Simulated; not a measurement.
## LDA, PBE, PBEsol and r²SCAN on Fe

```xyz
1
Lattice="0.0000 1.8278 1.8278 1.8278 0.0000 1.8278 1.8278 1.8278 0.0000" Properties=species:S:1:pos:R:3 pbc="T T T"
Fe    0.0000    0.0000    0.0000
```

The cell is the one relaxed in the Materials Project (mp-150), not relaxed further here; entries there can be hypothetical.

Other magnetic orders may lie lower; this is the state that the run reached.

One fixed cell is solved with several functionals by all-electron LAPW, scalar-relativistically. A positive pressure means that the functional wants a larger cell.

Settings: a Γ-centred 17×17×17 k mesh, Fermi–Dirac smearing of 0.03 eV, basis error target 0.25 meV/atom, spin-polarised from start moments Fe 3 μB.

One of the runs gave P (GPa) = -1.87, spin moment on Fe (μB) = 2.67, lowest spin-up level at Γ above −25 eV, from the valence-band top or, without a gap, the Fermi level (eV) = -8.40. Which setting was it?
A. r²SCAN
B. LDA
C. PBEsol
D. PBE

D. The full set:
| setting | P (GPa) | spin moment on Fe (μB) | lowest spin-up level at Γ above −25 eV, from the valence-band top or, without a gap, the Fermi level (eV) |
| --- | --- | --- | --- |
| PBE | -1.87 | 2.67 | -8.40 |
| LDA | -19.74 | 2.53 | -8.37 |
| PBEsol | -10.48 | 2.65 | -8.45 |
| r²SCAN | -0.20 | 2.94 | -8.97 |

Time and hardware: 4 timed runs behind this needed 35 to 55 s of wall time each, on one thread (processor not recorded). The program was a development build.
